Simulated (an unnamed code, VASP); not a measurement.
## CsO2: VASP beside the unnamed code

Aim: how closely do two programs agree when they are given the same cell, functional and k mesh? The two relaxations start from unlike cells of this crystal (the structure described is the unnamed code's start), so only their ends are compared.

Program: the unnamed code. Level of theory: plane waves, with VASP 6.6.1 beside it; PBEsol and LDA. Results are calculated unless marked as measured.

## 1. The starting structure

It takes space group I4/mmm (No. 139, tetragonal). The conventional cell has a = 4.477 Å, b = 4.477 Å, c = 7.350 Å, α = 90.00°, β = 90.00°, γ = 90.00°. Nearest to Cs lie 10 O at 3.08 to 3.22 Å. Nearest to O lie 1 O at 1.19 Å and 5 Cs at 3.08 to 3.22 Å. Farther neighbours and most contacts between anions are not listed.

As a file:

```
Cs O
1.0
    -2.23850    2.23850    3.67500
     2.23850   -2.23850    3.67500
     2.23850    2.23850   -3.67500
Cs O
1 2
Direct
  0.00000 0.00000 0.00000
  0.41890 0.41890 0.00000
  0.58110 0.58110 0.00000
```

## 2. VASP: relaxation of cell and atoms, PBEsol

The relaxed volume is the usual yardstick between codes: in a stiff, nearly cubic crystal its relative difference is about their pressure difference at one cell divided by the bulk modulus.

Lines of VASP's logs that name or quote its potential files are left out.

INCAR reads:

```
SYSTEM = CsO2
PREC = Accurate
ENCUT = 600
EDIFF = 1E-07
NELM = 120
ISMEAR = 0
SIGMA = 0.1
LREAL = .FALSE.
ALGO = Normal
GGA = PS
NBANDS = 16
LORBIT = 11
LWAVE = .FALSE.
LCHARG = .FALSE.
ISIF = 3
IBRION = 2
NSW = 80
EDIFFG = -0.005
LASPH = .TRUE.
GGA_COMPAT = .FALSE.
NELMIN = 4
KPAR = 2
```

POSCAR reads:

```
CsO2
1.0
   -2.1601302234      2.1601302234      3.5662152330
    2.1601302234     -2.1601302234      3.5662152330
    2.1601302234      2.1601302234     -3.5662152330
Cs O
1 2
Direct
    0.0000000000      0.0000000000      0.0000000000
    0.4062045609      0.4062045609      0.0000000000
    0.5937954391      0.5937954391      0.0000000000
```

KPOINTS reads:

```
Automatic mesh
0
Gamma
12 12 12
0 0 0
```

The projector-augmented-wave data sets are Cs_sv and O (PBE family, release 64).

On the command line:

```bash
$ mpirun -np 2 vasp_std
```

Numbers of over 12 decimals in the logs are rounded to 6 here.

The log of the run:

```text
[banner, memory and clock lines left out]
running    2 mpi-ranks, on    1 nodes
 distrk:  each k-point on    1 cores,    2 groups
 distr:  one band on    1 cores,    1 groups

 POSCAR found type information on POSCAR CsO
 POSCAR found :  2 types and       3 ions
|                                                                             |
|               ----> ADVICE to this user running VASP <----                  |
|                                                                             |
|     You enforced a specific xc type in the INCAR file but a different       |
|     [... a line on the potential file left out ...]
|     I HOPE YOU KNOW WHAT YOU ARE DOING!                                     |
|                                                                             |

 LDA part: xc-table for (Slater+PW92), standard interpolation
 POSCAR, INCAR and KPOINTS ok, starting setup
 FFT: planning ... GRIDC
 FFT: planning ... GRID_SOFT
 FFT: planning ... GRID
 WAVECAR not read
 entering main loop
       N       E                     dE             d eps       ncg     rms          rms(c)
DAV:   1     0.134292727930E+03    0.13429E+03   -0.11178E+04  5216   0.129E+03
DAV:   2    -0.660767734029E+01   -0.14090E+03   -0.13746E+03  7056   0.244E+02
DAV:   3    -0.146969577589E+02   -0.80893E+01   -0.80157E+01  6696   0.654E+01
DAV:   4    -0.147477244136E+02   -0.50767E-01   -0.50661E-01  6488   0.570E+00
DAV:   5    -0.147480819792E+02   -0.35757E-03   -0.35755E-03  6664   0.459E-01    0.614E+00
DAV:   6    -0.139534380423E+02    0.79464E+00   -0.18875E+00  6712   0.116E+01    0.273E+00
DAV:   7    -0.138727064916E+02    0.80732E-01   -0.39677E-01  7216   0.495E+00    0.125E+00
DAV:   8    -0.138684373391E+02    0.42692E-02   -0.72833E-02  6640   0.222E+00    0.274E-01
DAV:   9    -0.138693679253E+02   -0.93059E-03   -0.35751E-02  7232   0.126E+00    0.279E-01
DAV:  10    -0.138683046483E+02    0.10633E-02   -0.11341E-02  6776   0.737E-01    0.418E-02
DAV:  11    -0.138683800204E+02   -0.75372E-04   -0.59433E-04  6448   0.178E-01    0.182E-02
DAV:  12    -0.138683936113E+02   -0.13591E-04   -0.51825E-05  6896   0.447E-02    0.142E-02
DAV:  13    -0.138683914594E+02    0.21520E-05   -0.26653E-05  7000   0.375E-02    0.197E-03
DAV:  14    -0.138683916589E+02   -0.19953E-06   -0.25919E-06  6936   0.113E-02    0.165E-03
DAV:  15    -0.138683917025E+02   -0.43570E-07   -0.42190E-07  5784   0.473E-03
   1 F= -.13868392E+02 E0= -.13846131E+02  d E =-.138684E+02
 curvature:   0.00 expect dE= 0.000E+00 dE for cont linesearch  0.000E+00
 trial: gam= 0.00000 g(F)=  0.380E-05 g(S)=  0.673E-05 ort = 0.000E+00 (trialstep = 0.100E+01)
 search vector abs. value=  0.105E-04
 bond charge predicted
       N       E                     dE             d eps       ncg     rms          rms(c)
DAV:   1    -0.138684183652E+02   -0.26706E-04   -0.18659E-03  6632   0.343E-01    0.364E-02
DAV:   2    -0.138683897370E+02    0.28628E-04   -0.12672E-04  7120   0.771E-02    0.102E-02
DAV:   3    -0.138683856306E+02    0.41064E-05   -0.58545E-06  5816   0.157E-02    0.398E-03
DAV:   4    -0.138683846500E+02    0.98057E-06   -0.28720E-06  6880   0.104E-02    0.129E-03
DAV:   5    -0.138683844760E+02    0.17401E-06   -0.13076E-07  5304   0.254E-03    0.483E-04
DAV:   6    -0.138683843862E+02    0.89804E-07   -0.12050E-08  3080   0.893E-04
   2 F= -.13868384E+02 E0= -.13846107E+02  d E =0.731626E-05
 trial-energy change:    0.000007  1 .order    0.000007   -0.000011    0.000025
 step:   0.2962(harm=  0.2962)  dis= 0.00009  next Energy=   -13.868393 (dE=-0.156E-05)
 bond charge predicted
       N       E                     dE             d eps       ncg     rms          rms(c)
DAV:   1    -0.138684101505E+02   -0.25674E-04   -0.92623E-04  6608   0.242E-01    0.257E-02
DAV:   2    -0.138683952008E+02    0.14950E-04   -0.62908E-05  7128   0.543E-02    0.718E-03
DAV:   3    -0.138683932127E+02    0.19881E-05   -0.29015E-06  5752   0.111E-02    0.281E-03
DAV:   4    -0.138683930122E+02    0.20045E-06   -0.14314E-06  6904   0.733E-03    0.912E-04
DAV:   5    -0.138683931485E+02   -0.13624E-06   -0.61856E-08  3264   0.179E-03    0.334E-04
DAV:   6    -0.138683932166E+02   -0.68085E-07   -0.87361E-09  2848   0.740E-04
   3 F= -.13868393E+02 E0= -.13846128E+02  d E =-.151409E-05
 curvature:  -0.15 expect dE=-0.640E-06 dE for cont linesearch -0.311E-08
 trial: gam= 0.45517 g(F)=  0.199E-05 g(S)=  0.233E-05 ort =-0.470E-06 (trialstep = 0.859E+00)
 search vector abs. value=  0.608E-05
 reached required accuracy - stopping structural energy minimisation
```

Hardware: 2 MPI ranks of Intel Xeon Platinum 8488C (Sapphire Rapids), shared host.

OUTCAR, selected parts (step 2):

```text
ion  position               nearest neighbor table
   1  0.000  0.000  0.000-
   2  0.406  0.406  0.000-   3 1.34
   3  0.594  0.594  0.000-   2 1.34

  LATTYP: Found a body centered tetragonal cell.
 ALAT       =     4.3202604468
 C/A-ratio  =     1.6509260388

 Subroutine GETGRP returns: Found 16 space group operations
 (whereof 16 operations were pure point group operations)

The static configuration has the point symmetry D_4h.

 Found    163 irreducible k-points:

   k-points           NKPTS =    163   k-points in BZ     NKDIM =    163   number of bands    NBANDS=     16

   dimension x,y,z NGX =    40 NGY =   40 NGZ =   40
   dimension x,y,z NGXF=    80 NGYF=   80 NGZF=   80

   ENCUT  =  600.0 eV  44.10 Ry    6.64 a.u.   9.38  9.38  9.38*2*pi/ulx,y,z

   NELECT =      21.0000    total number of electrons

 k-points in reciprocal lattice and weights: Automatic mesh
   0.00000000  0.00000000  0.00000000       0.001
   0.08333333 -0.00000000  0.00000000       0.005
   0.16666667 -0.00000000  0.00000000       0.005
   0.25000000 -0.00000000  0.00000000       0.005
   0.33333333  0.00000000 -0.00000000       0.005
   0.41666667  0.00000000  0.00000000       0.005
   0.50000000 -0.00000000  0.00000000       0.002
   0.08333333  0.08333333  0.00000000       0.005
   0.16666667  0.08333333  0.00000000       0.009
[...]
-0.41666667 -0.41666667  0.41666667       0.001
   0.50000000  0.50000000  0.50000000       0.001

 average (electrostatic) potential at core
       1 -48.9975       2 -75.4786       3 -75.4786

 E-fermi :   0.7617

 k-point     1 :       0.0000    0.0000    0.0000
  band No.  band energies     occupation
    ...
      7      -5.7694      2.00000
      8      -3.9324      2.00000
      9      -3.9324      2.00000
     10       0.3508      2.00000
     11       0.3508      2.00000
     12       4.9640      0.00000
     13       6.0259      0.00000
     14       8.1042      0.00000
     15       8.2926      0.00000
     16       8.4796      0.00000

 k-point     2 :       0.0833   -0.0000    0.0000
  band No.  band energies     occupation
    ...
      7      -5.5715      2.00000
      8      -3.9825      2.00000
      9      -3.9723      2.00000
     10       0.3682      2.00000
     11       0.3749      2.00000
     12       5.0978      0.00000
     13       6.0986      0.00000
     14       7.6720      0.00000
     15       8.2832      0.00000
     16       8.4920      0.00000

 k-point     3 :       0.1667   -0.0000    0.0000
  band No.  band energies     occupation
    ...
      7      -5.2602      2.00000
      8      -4.1145      2.00000
      9      -4.0832      2.00000
     10       0.4193      2.00000
     11       0.4415      1.99999
     12       5.4106      0.00000
     13       6.3327      0.00000
     14       7.2237      0.00000
     15       8.0091      0.00000
     16       8.5117      0.00000

  Total        0.0083169      0.0083169     -0.0026031      0.0000000      0.0000000      0.0000000
  in kB        0.2001571      0.2001571     -0.0626478      0.0000000      0.0000000      0.0000000
  external PRESSURE =       0.1125554 kB  Pullay stress =       0.0000000 kB

  energy-cutoff  :      600.00
  volume of cell :       66.57
      direct lattice vectors                 reciprocal lattice vectors
    -2.160240178  2.160240178  3.566449459     0.000000000  0.231455745  0.140195454
     2.160240178 -2.160240178  3.566449459     0.231455745  0.000000000  0.140195454
     2.160240178  2.160240178 -3.566449459     0.231455745  0.231455745  0.000000000

 POSITION                                       TOTAL-FORCE (eV/Angst)
 -----------------------------------------------------------------------------------
      0.00000      0.00000      0.00000        -0.000000     -0.000000     -0.000000
      0.00000      0.00000      2.89733         0.000000      0.000000      0.004543
      0.00000      0.00000      4.23557        -0.000000     -0.000000     -0.004543
 -----------------------------------------------------------------------------------
    total drift:                                0.000000     -0.000000      0.000000

  FREE ENERGIE OF THE ION-ELECTRON SYSTEM (eV)
  ---------------------------------------------------
  free  energy   TOTEN  =       -13.8683932166 eV

  energy  without entropy=      -13.8238623031  energy(sigma->0) =      -13.84612776

 reached required accuracy - stopping structural energy minimisation

 total charge
# of ion       s       p       d       tot
------------------------------------------
    1        1.841   4.702   0.043   6.585
    2        1.583   3.299   0.000   4.882
    3        1.583   3.299   0.000   4.882
--------------------------------------------------
tot          5.006  11.300   0.043  16.349

[... 3 further parts left out ...]
```

The run has no spin, yet a partly filled p shell of the light anion may carry a moment.

## 3. The unnamed code: relaxation of cell and atoms, PBEsol

The unnamed code runs on its default PAW (the set named soft_2) files.

Its own start cell and the same functional, mesh and smearing now go to the unnamed code, which takes its cutoff from its data sets.

input.yaml reads:

```yaml
crystal:
  lattice:
    - [-2.2385, 2.2385, 3.675]
    - [2.2385, -2.2385, 3.675]
    - [2.2385, 2.2385, -3.675]
  atoms:
    - { symbol: Cs, position: [0.0, 0.0, 0.0] }
    - { symbol: O, position: [0.4189, 0.4189, 0.0] }
    - { symbol: O, position: [0.5811, 0.5811, 0.0] }
kpoints:
  mp_grid: { grid: [12, 12, 12] }
hamiltonian:
  xc: pbesol
scf:
  occupations: { method: gaussian, width: 0.1 }
output:
  forces: true
  stress: true
  eigenvalues: true
relax:
  adjacent_minimum: "off"
  f_tol: 0.005
  max_steps: 60
  cell: { stress_tol: 0.03 }
```

On the command line:

```bash
$ dft run input.yaml --threads 4 --pin off --max-ram 8192MiB --backend cpu --events-out ev --progress --plain --runs-dir out
```

The log of the run:

```text
Engine: dft, aarch64-unknown-linux-gnu
Pseudopotentials: kind: paw
Pseudopotential: Cs, paw, valence charge 9, recommended cutoff 420 eV (normal), Cs.paw
Pseudopotential: O, paw, valence charge 6, recommended cutoff 420 eV (normal), O.paw
Functional definition: PBEsol
  exchange = pbesol_x
  correlation = pbesol_c
Crystal: 3 atoms, lattice volume = 73.660 Å³
Basis set: ecut = 420 eV, 1461 PW (Γ), exchange–correlation on 72×72×72 points (8 copies of the dense FFT grid, shifted against one another)
Bands: 15, of which v1, the nominal top of the filled ones, is band 11 counted from 1 (10 counted from 0)
Symmetry: 16 space group operations
Space group: I4/mmm (ITA 139), of the structure as read, at distance tolerance 4.2e-5 Å
k-points: 163 of 1728
Non-local potential: Cs, projectors of the file, l = 0: 3, l = 1: 2, l = 2: 2, l = 3: 2
Non-local potential: O, projectors of the file, l = 0: 2, l = 1: 2, l = 2: 1
PAW form: soft (Blöchl's): semilocal exchange-correlation on the pseudo side does not see the compensation charge
PAW frozen core: Cs, regenerated for the run's functional, and the local potential with it (the file was generated under x = pbe(κ = 0.804, μ = 0.219515), c = pbe(β = 0.066725))
PAW frozen core: O, regenerated for the run's functional, and the local potential with it (the file was generated under x = pbe(κ = 0.804, μ = 0.219515), c = pbe(β = 0.066725))
PAW one-centre angular grid: Cs, 194 points (default); XC on 64 Gauss nodes
PAW one-centre angular grid: O, 110 points (default); XC on 64 Gauss nodes
Initial density: superposition of atomic densities (neutral atoms: chi_scale 0, normalization atom), corrected by the library's trained network
Initial wavefunctions: pseudopotential atomic-orbital guess
Functional: x = pbesol(κ = 0.804, μ = 0.123457), c = pbesol(β = 0.046)
SCF iter   1: F=—  HF=-6704.402717 eV  |F-HF|=—  |Δ(HF+E_count)|=         —  Δρ=1.21e-2  dr2=1.21e-1  ethr=1.77e-3  ⟨swp⟩=6.3  Hψ=14959  notcnv=0
preconditioner: auto → LDOS  [metal: Δε(μ)=0.003 eV  Ē_g=11.786 eV  σ=0.100 eV  W_gap=0.01  n_scr=14 (ndim 8)  ℏωp=17.8 eV  f_vac=0.107  D(μ)=8.31/eV (n_scr^D=128)  β→1.0]
SCF iter   2: F=—  HF=-6704.372569 eV  |F-HF|=—  |Δ(HF+E_count)|=   3.01e-2  Δρ=4.72e-3  dr2=2.30e-2  ethr=5.75e-4  ⟨swp⟩=2.8  Hψ=5170  notcnv=0
SCF iter   3: F=—  HF=-6704.371155 eV  |F-HF|=—  |Δ(HF+E_count)|=   1.41e-3  Δρ=2.14e-3  dr2=3.81e-3  ethr=1.09e-4  ⟨swp⟩=2.4  Hψ=3287  notcnv=0
SCF iter   4: F=—  HF=-6704.370650 eV  |F-HF|=—  |Δ(HF+E_count)|=   5.05e-4  Δρ=1.30e-4  dr2=9.79e-6  ethr=1.81e-5  ⟨swp⟩=2.0  Hψ=3769  notcnv=0
SCF iter   5: F=—  HF=-6704.370664 eV  |F-HF|=—  |Δ(HF+E_count)|=   1.46e-5  Δρ=2.82e-5  dr2=6.69e-7  ethr=4.66e-8  ⟨swp⟩=2.0  Hψ=4214  notcnv=0
SCF iter   6: F=-6704.370665 eV  HF=-6704.370665 eV  |F-HF|=1.14e-8  |Δ(HF+E_count)|=   1.25e-7  Δρ=7.83e-6  dr2=4.13e-8  ethr=4.76e-10  ⟨swp⟩=7.8  Hψ=13292  notcnv=0
SCF 1 converged in 6 iterations: F = -6704.370665 eV  dr2 = 4.13e-8
  greatest PAW one-centre occupation: 0.924 electrons in one spin orbital (limit 2), on the Cs atom at site 0 (counted from 0), in its partial waves of l = 0
relax step   1: F+E_penalty+E_count = -6704.37066460 eV  Δ(F+E_penalty+E_count) = +0.000e0 eV  max|allowed force component| = 8.600e0 eV/Å  Δτ_max = 0.0000 Å  P = +5.352 GPa  Ω = 73.660 Å³  (6 SCF iters, dr2 threshold 1.00e-7 eV, accepted)
[...]
relax step   7: F+E_penalty+E_count = -6704.92585503 eV  Δ(F+E_penalty+E_count) = +9.735e-3 eV  max|allowed force component| = 3.329e-3 eV/Å  Δτ_max = 0.0000 Å  P = -0.277 GPa  Ω = 67.531 Å³  stress off target by 3.35e-1 GPa  SCF on the basis re-selected at this cell (its energy is not comparable with the rows above)  (7 SCF iters)
[...]
relax step   8: F+E_penalty+E_count = -6704.92790515 eV  Δ(F+E_penalty+E_count) = -2.050e-3 eV  max|allowed force component| = 1.210e-2 eV/Å  Δτ_max = 0.0024 Å  P = -0.054 GPa  Ω = 66.937 Å³  energy of the carried Pulay correction = +1.390e-3 eV  (5 SCF iters, dr2 threshold 2.81e-7 eV, accepted)
[...]
relax step   9: F+E_penalty+E_count = -6704.92843484 eV  Δ(F+E_penalty+E_count) = -5.297e-4 eV  max|allowed force component| = 1.556e-3 eV/Å  Δτ_max = 0.0005 Å  P = +0.000 GPa  Ω = 66.749 Å³  energy of the carried Pulay correction = +1.880e-3 eV  (5 SCF iters, dr2 threshold 1.30e-8 eV, accepted)
[...]
relax step  10: F+E_penalty+E_count = -6704.92663892 eV  Δ(F+E_penalty+E_count) = +1.796e-3 eV  max|allowed force component| = 1.078e-3 eV/Å  Δτ_max = 0.0000 Å  P = -0.025 GPa  Ω = 66.749 Å³  stress off target by 2.70e-2 GPa  SCF on the basis re-selected at this cell (its energy is not comparable with the rows above)  (6 SCF iters)
basis re-selected at this cell: Δ(F+E_penalty+E_count) = +1.796e-3 eV, ΔP = -0.026 GPa vs the last step (what re-selecting the basis moved, of the pressure what is left beyond the Pulay correction that the steps carried, after the strain that the cell walked since its last selection, with what the two solves' SCF thresholds leave and, on support functions, any second-order correction that the steps lacked; it is no m [...]
SCF converged after 6 iterations
Free energy (F): -6704.926639 eV
Harris-Foulkes:  -6704.926639 eV  (|F-HF|=1.82e-12)
Internal energy: -6704.882667 eV  (E = F + TS)
E sigma→0 (E₀):  -6704.904653 eV
Entropy (-TS):   -0.043972 eV (-14.657 meV/atom)
Fermi energy:    4.563807 eV
--- Per-component energies (eV) ---
  E_band       = -97.726166
  E_kinetic    = 487.852351
  E_local      = -1160.049660  (includes V_loc(G=0)·N_el)
  E_nonlocal   = 128.714556
  E_hartree    = 423.848781
  E_xc         = -316.872944
  E_vxc        = -310.961750  (∫ρ·V_xc dr)
  E_paw        = -5286.419994  (= ΣΔE_a)
  E_vpaw       = -90.983767  (= ΣTr[D̂ρ^β])
  E_aug_tail   = 0.004599  (compensation charges beyond the density's cutoff)
  E_ewald      = -982.175092
  E_core_change = 0.214736  (= ΣΔE_core)
  E_smearing   = -0.043972  (= −TS)
  E_closure    = 0.000000  (closes the sum)
  Σ components = -6704.926639   (vs F -6704.926639, Δ=0.00e0)
--- Forces (eV/Å), atoms counted from 1 ---
  atom   1  Cs     0.00000000     0.00000000     0.00000000
  atom   2  O      0.00000000     0.00000000     0.00107753
  atom   3  O     -0.00000000     0.00000000    -0.00107753
  max |Σ_I F_I| component: 1.30e-18 eV/Å
--- Stress (GPa, compression-positive) ---
       -0.026953       0.000000       0.000000
        0.000000      -0.026953      -0.000000
        0.000000       0.000000      -0.022435
  P = ⅓ Tr σ = -0.0254 GPa (-0.254 kbar)
--- Band table (eV; the first three rows and the last of 163) ---
  k-point 0: bands = [... 7 lower, -0.2675, -0.2675, 4.1610, 4.1610, 8.6888, 9.7713, 11.9954, 12.1661]
  k-point 1: bands = [... 7 lower, -0.4602, -0.2503, 4.1278, 4.2250, 8.9282, 9.9821, 11.8059, 12.0078]
  k-point 2: bands = [... 7 lower, -0.8199, -0.2031, 4.0380, 4.3797, 9.5098, 10.5898, 11.2663, 11.8462]
  k-point 162: bands = [... 7 lower, -0.0634, -0.0634, 4.6997, 4.6997, 8.4264, 10.4667, 11.0466, 13.0784]
--- Relaxed structure (8 steps of the walk, 8 accepted, 2 SCFs on fresh bases) ---
  F+E_penalty+E_count = -6704.92663892 eV   max|allowed force component| = 1.078e-3 eV/Å   (the final SCF, on the basis selected at the relaxed cell)
  cell:  # Å, volume = 66.7490 Å³
    - [-2.162716, 2.162716, 3.567680]
    - [2.162716, -2.162716, 3.567680]
    - [2.162716, 2.162716, -3.567680]
  atoms:
    - { symbol: Cs, position: [-1.2784243303683954e-19, -1.278424330368395e-19, 0] }
    - { symbol: O, position: [0.407042, 0.407042, 0] }
    - { symbol: O, position: [0.592958, 0.592958, 0] }
```

The job ended after 25 s (4 threads of Arm Neoverse V2, shared host; peak memory 0.5 GiB).

In the SCF lines HF is the Harris–Foulkes energy and dr2 the Hartree energy of the density residual, in eV; the loop may stop once dr2 is under the threshold and the program's other checks hold. Hψ counts applications of the Hamiltonian.

## 4. Comparison

Known differences besides the potentials themselves: the cutoff is 420 eV in the unnamed code and 600 eV in VASP; the unnamed code makes its cores anew for this functional, VASP keeps those of its PBE data sets; the unnamed code adds a Pulay correction to the stress that steers its cell, VASP none. Total energies have different zeros and are not compared.

Compared:

| quantity | unnamed code | VASP | difference |
| --- | --- | --- | --- |
| volume (Å³) | 66.75 | 66.57 | +0.26 % |
| edge a after relaxation, in the typed setting (Å) | 4.699 | 4.696 | +0.07 % |

[end of part 1 of 2]

[Lines on the potential files, build, host, timing and source positions are cut from VASP's logs without a mark.]

[Logs are printed without paths, hosts, clocks, repeated set-up lines and the standing remarks that a program may print on its own settings, such as how far it seeks lower states.]

[Hosts, paths, dates, database ids (printed as entryN), source tags and the programs' standing remarks are cut or masked in the printed files.]

[VASP runs that did not converge can be left out without a line of their own.]
